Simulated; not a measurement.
Sensitivity of the gradients in AlN with Eu replacing Al to the input

Cell: a supercell of AlN (wurtzite type, P6_3mc) built from a COD entry, with the ions relaxed around the defect (PBE).

Space group P3m1 (No. 156); a = 6.2260, c = 9.9620 Å, γ = 120.00°.

```csv
site,Wyckoff,site symmetry,x,y,z
Eu,1a,3m.,0.0000,0.0000,0.0165
Al2,1a,3m.,0.0000,0.0000,0.4850
Al3,3d,.m.,0.0060,0.5030,0.9940
Al4,3d,.m.,0.9968,0.4984,0.5019
Al9,3d,.m.,0.1707,0.8292,0.2594
Al10,3d,.m.,0.1673,0.8327,0.7424
Al15,1c,3m.,0.6666,0.3333,0.2450
Al16,1c,3m.,0.6666,0.3333,0.7511
N17,1a,3m.,0.0000,0.0000,0.2461
N18,1a,3m.,0.0000,0.0000,0.6824
N19,3d,.m.,0.0027,0.5013,0.1895
N20,3d,.m.,0.9937,0.4969,0.6875
N25,3d,.m.,0.1724,0.8276,0.4474
N26,3d,.m.,0.1831,0.8169,0.9256
N31,1c,3m.,0.6666,0.3333,0.4358
N32,1c,3m.,0.6666,0.3333,0.9419
```

One atom of each set is listed.

Reference run. The numbers come from a DFT calculation (PBE, plane waves and PAW, scalar-relativistic, collinear spin, 420 eV cutoff, Γ-centred 4×4×2 k-points, Fermi–Dirac smearing 0.01 eV, cell charge -1). Start moments as typed (μB): 7 on each Eu, none on the rest.

Q: The input is changed as follows: `hamiltonian.hubbard`: not typed → {sites: [{species: Eu, l: f, u_eff: 6.0}], double_counting: fll}; `accuracy`: not typed → low. What happens to V_zz (10²¹ V/m²) and η?

A: 

```json
{"site": "Eu", "V_zz reference": "-13.34", "η reference": "0.00", "V_zz changed": "-14.43", "η changed": "0.00"}
{"site": "Al2", "V_zz reference": "1.52", "η reference": "0.00", "V_zz changed": "1.46", "η changed": "0.00"}
{"site": "Al3", "V_zz reference": "2.33", "η reference": "0.12", "V_zz changed": "2.39", "η changed": "0.12"}
{"site": "Al9", "V_zz reference": "-1.15", "η reference": "0.23", "V_zz changed": "-1.21", "η changed": "0.21"}
{"site": "Al10", "V_zz reference": "-0.89", "η reference": "0.67", "V_zz changed": "-0.93", "η changed": "0.61"}
{"site": "Al15", "V_zz reference": "0.72", "η reference": "0.00", "V_zz changed": "0.69", "η changed": "0.00"}
{"site": "N17", "V_zz reference": "-2.94", "η reference": "0.00", "V_zz changed": "-3.04", "η changed": "0.00"}
{"site": "N18", "V_zz reference": "0.14", "η reference": "0.00", "V_zz changed": "0.095", "η changed": "0.00"}
{"site": "N19", "V_zz reference": "-0.47", "η reference": "0.20", "V_zz changed": "-0.48", "η changed": "0.12"}
{"site": "N20", "V_zz reference": "-0.77", "η reference": "0.28", "V_zz changed": "-0.77", "η changed": "0.30"}
{"site": "N26", "V_zz reference": "-3.73", "η reference": "0.07", "V_zz changed": "-3.81", "η changed": "0.08"}
{"site": "N32", "V_zz reference": "0.007", "η reference": "0.01", "V_zz changed": "0.052", "η changed": "0.00"}
```

The largest change of V_zz is on Eu, from -13.34 to -14.43. In per cent, |V_zz| changes by +8 on Eu, -4 to +5 on Al, 0 to +3 on N (all sites that start above 0.5). The table leaves out 4 of the 16 sites, with |V_zz| up to 1.46; their tensors move by 0.03 at most along any direction. The statements above cover all sites. At these positions, which the reference run relaxed to, the changed run has forces up to 0.4 eV/Å, so its atoms aren't at their own equilibrium. New warnings: structure snapped to symmetry. In the changed run the accuracy preset is low, so its values aren't converged ones.

On the reference run: The defect repeats with the cell of 32 atoms, so it feels its images: sites between two images don't show the values beside a lone defect, and zeros or small values of η there can come from the images' arrangement. Al and N carry a gradient in the pure host already, so the values there aren't the defect's effect alone. The centre was started off its lattice site, so that it could distort. A uniform background compensates the cell's charge. Without spin–orbit coupling the gradients at and beside Eu can be off by some per cent, at some sites by far more. With a gap of 0.5 eV on this mesh, small gradients can still move by 0.1 × 10²¹ V/m² or more as the k-mesh gets denser. The cell keeps the host's lattice, and with the defect in it the PBE pressure is 10 GPa (in a charged cell this depends on the convention for the mean potential).

Timing: of two timed runs behind this (inputs of 32 atoms), the shorter took 54 s of wall time and the longer 3.6 min, on 4 threads of Arm Neoverse V2. Launch command: `dft run input.yaml --threads 4 --pin off --max-ram 8192MiB --backend cpu --events-out ev --progress --plain --runs-dir out`. The machines were shared, so the times are rough. The program was a development build.
